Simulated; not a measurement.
## Al2O3: the gap against volume

Al2O3, R3m, a = 2.988 Å, c = 17.154 Å. This isn't the usual stable structure of the compound. The program: LDA, PAW, 420 eV, Γ-centred 12×12×12 mesh on 5 atoms, Gaussian smearing 0.02 eV; no spin polarisation. Shape and atoms are relaxed at each volume; x = ln(V/V0) with V0 = 8.844 Å³/atom. The gap is read at the mesh points alone.

| x | gap y (eV) |
| --- | --- |
| -0.1278 | 5.482 |
| -0.0943 | 5.183 |
| -0.0619 | 4.896 |
| -0.0305 | 4.622 |
| 0.0000 | 4.358 |
| 0.0296 | ? |
| 0.0583 | 3.862 |
| 0.0953 | 3.557 |

Task: Fit a straight line to the other rows, give the volume deformation potential of the gap and its pressure coefficient, and predict the missing gap. B0 = 233.8 GPa.

Result: Means x = -0.02299, y = 4.5657; Σ(Δx)² = 0.03877, ΣΔxΔy = -0.3346; the slope is their ratio. y = 4.3673 − 8.6312 x. The slope is the deformation potential a = dE_g/d ln V = -8.63 eV, and dE_g/dP = −a/B0 = 36.9 meV/GPa. At x = 0.0296 the fit asked for gives 4.112 eV. The run gave 4.106 eV, so the fit is 0.006 eV too high, within the rms miss on the fitted rows (0.008 eV).

Semilocal functionals give gaps under the measured ones; changes of the gap mostly carry over better.

Wall times with 5 atoms in the input, where recorded: LDA fixed-volume relaxation (7 runs), 60 s to 1.9 min each; LDA cell relaxation, 1.8 min. They ran on one thread of Intel Xeon Platinum 8259CL (Skylake/Cascade Lake). Each time covers all that its run computed. The hosts were shared, and the program was a development build.
